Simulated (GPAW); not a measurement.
# SiTe2 (P-3m1) in GPAW: convergence with convergence criteria

Aim: find how far convergence criteria must go before the results for SiTe2 settle, at LDA. This setting moves, with any that are tied to it; all else stays.

Program: GPAW 26.7.0. These are calculated values, not measurements. Logs are shortened: lines on timing, memory, paths and dates and some standing lists are left out, and cuts for length are marked. The log counts tension as positive stress, the text compression.

## (1) The structure

It takes space group P-3m1 (No. 164, trigonal). The conventional cell has a = 3.800 Å, b = 3.800 Å, c = 7.079 Å, α = 90.00°, β = 90.00°, γ = 120.00°. Te (site symmetry 3m) has 3 Si at 2.72 Å as nearest neighbours. Si (site symmetry -3m) is surrounded by 6 Te at 2.72 Å.

The cell comes from a database or a generator and needn't be the stable form of this composition.

## (2) With convergence criteria density=0.001 energy=0.01 eigenstates=0.0001

Input file run.py:

```python
from ase.dft.bandgap import bandgap
from ase.io import read, write
from ase.units import GPa
from gpaw import GPAW, PW

atoms = read('POSCAR')

calc = GPAW(mode=PW(600),
            xc='LDA',
            kpts={'size': (6, 6, 3), 'gamma': True},
            occupations={'name': 'fermi-dirac', 'width': 0.05},
            nbands=17,
            convergence={'density': 0.001, 'energy': 0.01, 'eigenstates': 0.0001},
            maxiter=100,
            txt='gpaw.txt')
atoms.calc = calc
energy = atoms.get_potential_energy()
forces = atoms.get_forces()
stress = atoms.get_stress()
calc.write('gs.gpw')
write('result.traj', atoms)
print(f'Energy: {energy:.6f} eV')
print('Forces (eV/A):')
print(forces.round(4))
print('Stress (GPa):', (stress / GPa).round(3))
print('Fermi level:', round(calc.get_fermi_level(), 4), 'eV')
print(f'Gap: {bandgap(calc)[0]:.4f} eV, direct: {bandgap(calc, direct=True)[0]:.4f} eV')
```

Input file POSCAR:

```
SiTe2
1.0
    3.8004703723      0.0000000000      0.0000000000
   -1.9002351861      3.2913038887      0.0000000000
    0.0000000000      0.0000000000      7.0790864000
Te Si
2 1
Direct
    0.6666666667      0.3333333333      0.2265916000
    0.3333333333      0.6666666667      0.7734084000
    0.0000000000      0.0000000000      0.0000000000
```

Potentials or basis: the program's PAW data sets (release 1.2.1) made for this functional, pw.

Started as:

```
OMP_NUM_THREADS=1 python run.py
```

It took 18 s on 1 thread of Arm Neoverse N1, shared host; peak memory 0.17 GiB.

What came out:

```yaml
Free_energy: -13.5792 eV
Pressure: -2.8 GPa
Largest_force: 0.055 eV/Å
Band_gap_on_the_k_mesh: none (metal or under the smearing width)
```

## (3) With convergence criteria default

run.py: that of step 2 with these lines changed.

```diff
@@ -12,3 +12,2 @@
             nbands=17,
-            convergence={'density': 0.001, 'energy': 0.01, 'eigenstates': 0.0001},
             maxiter=100,
```

POSCAR is that of step 2.

Potentials or basis: the program's PAW data sets (release 1.2.1) made for this functional, pw.

Started as:

```
OMP_NUM_THREADS=1 python run.py
```

Wall time 24 s (1 thread of Arm Neoverse N1, shared host); peak memory 0.17 GiB.

It converged, with:

| Item | Value |
| --- | --- |
| Free energy | -13.5792 eV |
| Pressure | -2.8 GPa |
| Largest force | 0.046 eV/Å |
| Band gap on the k mesh | none (metal or under the smearing width) |

## (4) With convergence criteria density=1e-05 energy=1e-05

run.py: that of step 3 with these lines changed.

```diff
@@ -12,2 +12,3 @@
             nbands=17,
+            convergence={'density': 1e-05, 'energy': 1e-05},
             maxiter=100,
```

POSCAR is that of step 3.

Started as:

```
OMP_NUM_THREADS=1 python run.py
```

Wall time 26 s (1 thread of Arm Neoverse N1, shared host); peak memory 0.17 GiB.

The run converged. Its results:

| Item | Value |
| --- | --- |
| Free energy | -13.5792 eV |
| Pressure | -2.8 GPa |
| Largest force | 0.046 eV/Å |
| Band gap on the k mesh | none (metal or under the smearing width) |

## (5) With convergence criteria density=1e-05 forces=0.0001

run.py: that of step 4 with these lines changed.

```diff
@@ -12,3 +12,3 @@
             nbands=17,
-            convergence={'density': 1e-05, 'energy': 1e-05},
+            convergence={'density': 1e-05, 'forces': 0.0001},
             maxiter=100,
```

POSCAR is that of step 4.

Started as:

```
OMP_NUM_THREADS=1 python run.py
```

It took 27 s on 1 thread of Arm Neoverse N1, shared host; peak memory 0.17 GiB.

Results (log left out):

* Free energy: -13.5792 eV
* Pressure: -2.8 GPa
* Largest force: 0.046 eV/Å
* Band gap on the k mesh: none (metal or under the smearing width)

## (6) With convergence criteria density=1e-06 energy=1e-06 eigenstates=1e-10

run.py: that of step 5 with these lines changed.

```diff
@@ -12,3 +12,3 @@
             nbands=17,
-            convergence={'density': 1e-05, 'forces': 0.0001},
+            convergence={'density': 1e-06, 'energy': 1e-06, 'eigenstates': 1e-10},
             maxiter=100,
```

POSCAR is that of step 5.

Potentials or basis: the program's PAW data sets (release 1.2.1) made for this functional, pw.

Started as:

```
OMP_NUM_THREADS=1 python run.py
```

gpaw.txt:

```text
__  _  _
 | _ |_)|_||  |
 |__||  | ||/\| - 26.7.0

Input parameters:
  mode=PW(ecut=600.0),
  convergence={'density': 1e-06, 'energy': 1e-06, 'eigenstates': 1e-10},
  kpts=MonkhorstPack(size=(6, 6, 3), gamma=True),
  maxiter=100,
  nbands=17,
  occupations=Occupations(name='fermi-dirac', width=0.05),
  xc=XC(name='LDA')

Diagonalizing LCAO Hamiltonian
Converting LCAO to pw mode

        Te

            Te

       Si

Atoms  # Å, Bohr magnetons
|   | symbol |         x |        y |        z |    initial magnetic moments |
|---|--------|-----------|----------|----------|-----------------------------|
| 0 |     Te |  1.900235 | 1.097101 | 1.604062 | ( 0.0000,  0.0000,  0.0000) |
| 1 |     Te | -0.000000 | 2.194203 | 5.475025 | ( 0.0000,  0.0000,  0.0000) |
| 2 |     Si |  0.000000 | 0.000000 | 0.000000 | ( 0.0000,  0.0000,  0.0000) |

Unit cell  # Å
| periodic |         x |        y |        z |  lengths |     angles |
|----------|-----------|----------|----------|----------|------------|
|      yes |  3.800470 | 0.000000 | 0.000000 | 3.800470 |  90.000000 |
|      yes | -1.900235 | 3.291304 | 0.000000 | 3.800470 |  90.000000 |
|      yes |  0.000000 | 0.000000 | 7.079086 | 7.079086 | 120.000000 |

Number of symmetries: 12
Symmetry operations  # r_c * U_cc + t_c -> r_c
|    | kind |            matrix            |
|----|------|------------------------------|
|  0 |  σ   |  1, 1, 0,  0,-1, 0,  0, 0, 1 |
|  1 |  S6  |  1, 1, 0, -1, 0, 0,  0, 0,-1 |
|  2 |  E   |  1, 0, 0,  0, 1, 0,  0, 0, 1 |
|  3 |  C2  |  1, 0, 0, -1,-1, 0,  0, 0,-1 |
|  4 |  C2  |  0, 1, 0,  1, 0, 0,  0, 0,-1 |
|  5 |  C3  |  0, 1, 0, -1,-1, 0,  0, 0, 1 |
|  6 |  S6  |  0,-1, 0,  1, 1, 0,  0, 0,-1 |
|  7 |  σ   |  0,-1, 0, -1, 0, 0,  0, 0, 1 |
|  8 |  σ   | -1, 0, 0,  1, 1, 0,  0, 0, 1 |
|  9 |  i   | -1, 0, 0,  0,-1, 0,  0, 0,-1 |
| 10 |  C3  | -1,-1, 0,  1, 0, 0,  0, 0, 1 |
| 11 |  C2  | -1,-1, 0,  0, 1, 0,  0, 0,-1 |

BZ-sampling:
  Number of BZ points: 108
  Number of IBZ points: 17

  Monkhorst-Pack size: [6, 6, 3]
  Monkhorst-Pack shift: [0.08333333333333333, 0.08333333333333333, 0.0]

K-points  # in reciprocal-cell coordinates
|     |                                coordinates |     weight |
|-----|--------------------------------------------|------------|
|   0 | (  0.00000000,   0.00000000,   0.00000000) | 0.00925926 |
|   1 | (  0.00000000,   0.00000000,   0.33333333) | 0.01851852 |
|   2 | (  0.16666667,   0.00000000,  -0.33333333) | 0.05555556 |
|   3 | (  0.16666667,   0.00000000,   0.00000000) | 0.05555556 |
|   4 | (  0.16666667,   0.00000000,   0.33333333) | 0.05555556 |
|   5 | (  0.33333333,  -0.16666667,   0.00000000) | 0.05555556 |
|   6 | (  0.33333333,  -0.16666667,   0.33333333) | 0.11111111 |
|   7 | (  0.33333333,   0.00000000,  -0.33333333) | 0.05555556 |
|   8 | (  0.33333333,   0.00000000,   0.00000000) | 0.05555556 |
|   9 | (  0.33333333,   0.00000000,   0.33333333) | 0.05555556 |
| ... |                                            |            |
|  16 | (  0.50000000,   0.50000000,   0.33333333) | 0.05555556 |

Plane wave coefficients: 2971
Cutoff: 600.0 eV

Spin-components: 1 (collinear spins)
Bands:           17
Projectors:      15
Spin-degeneracy: 2
Datatype:        complex128

Parallelization:
  kpt:    1
  domain: 1
  band:   1

Density:
  Valence electrons: 16.0
  Components: 1
  Grid points: [24 24 40]
  Charge: 0.0  # |e|

Potential:
  Grid points: [24 24 40]

species:
  Te:
    name:    Tellurium
    Z:       52.0
    valence: 6
    core:    46
    charge:  0.0  # [|e|]
    compensation charges:
      type: gauss
      rc: 0.36  # [Å]
      lmax: 2
    cutoffs:
      filter: 2.09  # [Å]
      core: 3.17  # [Å]
    projectors
    | kind |    occ | energy [eV] | rcut [Å] |
    |------|--------|-------------|----------|
    |   5s |  2.000 |     -15.337 |    1.180 |
    |   5p |  4.000 |      -6.113 |    1.196 |
    |    s |        |      11.875 |    1.180 |
    |    p |        |      21.098 |    1.196 |
    |    d |        |       0.000 |    1.238 |

    Using partial waves for Te as LCAO basis

  Si:
    name:    Silicon
    Z:       14.0
    valence: 4
    core:    10
    charge:  0.0  # [|e|]
    compensation charges:
      type: gauss
      rc: 0.33  # [Å]
      lmax: 2
    cutoffs:
      filter: 1.86  # [Å]
      core: 2.06  # [Å]
    projectors
    | kind |    occ | energy [eV] | rcut [Å] |
    |------|--------|-------------|----------|
    |   3s |  2.000 |     -10.878 |    1.058 |
    |   3p |  2.000 |      -4.162 |    1.058 |
    |    s |        |      16.334 |    1.058 |
    |    p |        |      23.049 |    1.058 |
    |    d |        |       0.000 |    1.058 |

    Using partial waves for Si as LCAO basis

Reference energy: -377133.705469  # eV

eigensolver:
  PPCG
  Converge bands: occupied
  niter=2

density mixing:
  MSR1-Mixer
  Pratt-step length: 0.05
  Maximum mixing coefficient: 0.75
  Old densities: 10
  SVD Regularization: 0.005
  Good broyden scale: 1.0
  Trust region scale: 1.0
  Backstep threshold: 4.0
  History deletion threshold: 6.0
  Fourier metric: weight=20.0, sigma=0.015

occupation numbers:
  Fermi-Dirac:
    width: 0.0500  # eV

poisson solver:
  ecut: 4800.0  # eV

xc functional:
  name: None

convergence criteria:
- Maximum integral of absolute [dens]ity change: 1e-06 electrons / valence electron
- Maximum [total energy] change in last 3 cyles: 1e-06 eV / valence electron
- Maximum integral of absolute [eigenst]ate change: 1e-10 eV^2 / valence electron
maximum number of iterations: 100

SCF iterations
|iter     | |      energy | eigst |  dens |
|---------|-|-------------|-------|-------|
|iter:   1| |  -13.622192 | -0.14 |       |
|iter:   2| |  -13.620924 | -2.11 | -1.16 |
|iter:   3| |  -13.585621 | -3.08 | -1.19 |
|iter:   4| |  -13.572602 | -3.40 | -1.64 |
|iter:   5| |  -13.572315 | -4.87 | -2.23 |
|iter:   6| |  -13.572343 | -5.69 | -2.56 |
|iter:   7| |  -13.572346 | -6.80 | -3.37 |
|iter:   8| |  -13.572346c| -7.98 | -4.03 |
|iter:   9| |  -13.572346c| -9.32 | -4.92 |
|iter:  10| |  -13.572346c|-10.47c| -5.67 |
|iter:  11| |  -13.572346c|-10.95c| -6.43c|

Converged in 11 steps
Energy contributions relative to reference atoms: (reference = -377133.705469)

Energy contributions:
  Kinetic:          15.332084
  Coulomb:         -14.309604
  Zero:              0.201112
  External:          0.000000
  Xc:              -14.789077
  Entropy:          -0.013723
  Spinorbit:         0.000000
  ----------------------------
  Free energy:     -13.579207
  Extrapolated:    -13.572346

dipole moment: (-4.148805, -7.185941, -15.455849)  # |e|*Ang

Fermi level: 4.987
Eigenvalues  # (at kpt = [0.000, 0.000, 0.000])
| band index |      eig [eV] | occ [0-2] |
|------------|---------------|-----------|
|          0 |        -8.495 |     2.000 |
|          1 |        -6.567 |     2.000 |
|          2 |        -1.431 |     2.000 |
|          3 |         3.999 |     2.000 |
|          4 |         4.309 |     2.000 |
|          5 |         4.309 |     2.000 |
|          6 |         4.847 |     1.885 |
|          7 |         4.847 |     1.885 |
|          8 |         5.753 |     0.000 |
|          9 |         7.983 |     0.000 |
|         10 |         8.240 |     0.000 |
|         11 |         8.240 |     0.000 |
|         12 |         9.834 |     0.000 |
|         13 |        11.694 |     0.000 |
|         14 |        11.694 |     0.000 |
|         15 |        13.019 |     0.000 |
|         16 |        13.190 |     0.000 |

No gap
No difference between direct/indirect transitions

Forces  # eV/Ang
|        x |       y |        z |
|----------|---------|----------|
|  0.00000 | 0.00000 | -0.04594 |  # Te   0
|  0.00000 | 0.00000 |  0.04594 |  # Te   1
| -0.00000 | 0.00000 |  0.00000 |  # Si   2

Stress tensor  # eV/Ang^3
|         x |         y |        z |
|-----------|-----------|----------|
|  0.020689 | -0.000000 | 0.000000 |
| -0.000000 |  0.020689 | 0.000000 |
|  0.000000 |  0.000000 | 0.010448 |

# Writing to gs.gpw (mode='')
```

It took 30 s on 1 thread of Arm Neoverse N1, shared host; peak memory 0.17 GiB.

What came out:

- Free energy: -13.5792 eV
- Pressure: -2.8 GPa
- Largest force: 0.046 eV/Å
- Band gap on the k mesh: none (metal or under the smearing width)

## (7) The series at a glance

```csv
convergence criteria,"energy less the tightest run, at zero smearing (meV/atom)",largest force (eV/Å),SCF cycles,CPU time (s),peak memory (GiB)
density=0.001 energy=0.01 eigenstates=0.0001,0.00,0.055,7,18,0.17
default,0.00,0.046,8,24,0.17
density=1e-05 energy=1e-05,0.00,0.046,10,26,0.17
density=1e-05 forces=0.0001,0.00,0.046,11,27,0.17
density=1e-06 energy=1e-06 eigenstates=1e-10,0.00,0.046,11,30,0.17
```

Against the tightest run, the energy stays within 1 meV/atom from density=0.001 energy=0.01 eigenstates=0.0001 on; the largest force stays within 0.005 eV/Å from default on. The tightest run that finished is the yardstick and may itself not be fully converged.
